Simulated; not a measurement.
**K2S3: checking an input**

We look at K2S3: a measured crystal structure (space group Cmc2_1), with 10 atoms per cell. Source: COD entry 1527162; the sample's temperature and pressure aren't taken into account, and it need not be the stable phase.

Level of theory: DFT, PBE, PAW, plane waves, scalar-relativistic.

```yaml
crystal:
  lattice:
    - [3.6545, -4.957, 0.0]
    - [3.6545, 4.957, 0.0]
    - [0.0, 0.0, 7.473]
  atoms:
    - { symbol: K, position: [0.4268, 0.5732, 0.8371] }
    - { symbol: K, position: [0.5732, 0.4268, 0.3371] }
    - { symbol: S, position: [0.3873, 0.0663, 0.0] }
    - { symbol: S, position: [0.6127, 0.9337, 0.5] }
    - { symbol: S, position: [0.9337, 0.6127, 0.0] }
    - { symbol: S, position: [0.0663, 0.3873, 0.5] }
    - { symbol: S, position: [0.2059, 0.7941, 0.1577] }
    - { symbol: S, position: [0.7941, 0.2059, 0.6577] }
    - { symbol: K, position: [0.8943, 0.1057, 0.1145] }
    - { symbol: K, position: [0.1057, 0.8943, 0.6145] }
hamiltonian:
  xc: pbe
  pseudopotentials: { kind: paw }
basis:
  ecutwfc: 420
kpoints:
  mp_grid: { grid: [4, 4, 3] }
scf:
  occupations: { method: fermi_dirac, width: 0.02 }
  lower_state_search: "off"
  algorithm: density_mixing
  max_iter: 100
  mixing: { algorithm: broyden, ndim: 8, beta: 1.2 }
output:
  forces: true
  stress: true
```

Gaps of semilocal functionals run low against measured ones.

Launched as:
```sh
dft run input.yaml --threads 2 --pin off --max-ram 5120MiB --backend cpu --events-out ev --progress --plain --runs-dir out
```

Machine: 2 threads of Intel(R) Xeon(R) Platinum 8488C (Sapphire Rapids), on a shared host.

Problem. Does the program run this input?

Solution. No, it refuses it: invalid value for `scf.mixing.beta`: must be finite and in (0, 1]; got 1.2

Problem. What has to change?

Solution. The setting at fault is “Broyden, β 1.2, history 8”: with the default settings (MSR1 mixing, preconditioner Resta) the same cell converges in 6 iterations, with a gap of 1.34 eV on the k-mesh. Changes that cure it: β lowered to 0.3 (8 iterations).
